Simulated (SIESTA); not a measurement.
## CaMg2Bi2 under changes of volume

One of the cells (29.761 Å³/atom); the others are scaled copies at fixed shape and fractional positions:

```
Bi Ca Mg
1.0
     4.73000    0.00000    0.00000
    -2.36500    4.09630    0.00000
     0.00000    0.00000    7.68000
Bi Ca Mg
2 1 2
Direct
  0.66667 0.33333 0.75780
  0.33333 0.66667 0.24220
  0.00000 0.00000 0.00000
  0.66667 0.33333 0.37010
  0.33333 0.66667 0.62990
```

- Program: SIESTA 5.4.2
- Functional: PBEsol
- Potentials or basis: PseudoDojo 0.4 standard (PBEsol files)
- Basis: DZP (energy shift 0.003 Ry; two zetas on semicore shells; d shell added on Ca)
- Grid cutoff: 800 Ry
- Energy shift: 0.003 Ry
- k mesh: 5 × 5 × 3
- Occupations: fermi-dirac, width 0.05 eV
- Spin: no spin polarisation

```csv
volume (Å³/atom),energy over the lowest point (meV/atom),pressure (GPa),gap on the mesh (eV),largest force (eV/Å)
27.975,22.66,3.4,0.60,0.559
28.570,11.91,2.4,0.58,0.493
29.166,4.75,1.5,0.50,0.436
29.761,?,?,?,?
30.356,0.00,-0.1,0.36,0.324
30.951,1.84,-0.8,0.29,0.279
31.546,6.08,-1.4,0.23,0.236
```

Task: What does the run at 29.761 Å³/atom give?

Result: Energy over the lowest point 0.87 meV/atom; pressure 0.6 GPa; gap on the mesh 0.43 eV; largest force 0.379 eV/Å.

Worked out: A Birch-Murnaghan fit of order 3 (a polynomial in V^(-2/3)) to the other rows has its minimum at 30.25 Å³/atom with B0 = V·E''(V) = 38 GPa and B' = 3.9 at fixed shape and positions, which overstates the stiffness. It gives 0.90 meV/atom at 29.761 Å³/atom, against the run's 0.87, and -dE/dV = 0.6 GPa, against 0.6. A parabola through the other rows of the gap, of slope -3.29 eV per unit of ln V there, gives 0.44 eV, against the run's 0.43.

Energies are extrapolated to zero smearing.

Caveats: spin-orbit coupling is left out, which as a rule narrows the gap of such compounds by several tenths of an eV; an odd mesh through Γ misses points on the zone boundary, where band edges often lie; the basis of atomic orbitals isn't converged, which shifts pressures, moduli and gaps.

Time and hardware: 7 timed runs behind this (PBEsol single point; inputs of 5 atoms) needed 87 to 96 s of wall time each (median 90 s), on one thread of Arm Neoverse V1. Launch command of the longest: `siesta CaMg2Bi2.fdf > CaMg2Bi2.out 2>&1`. The hosts were shared, so the times are rough.
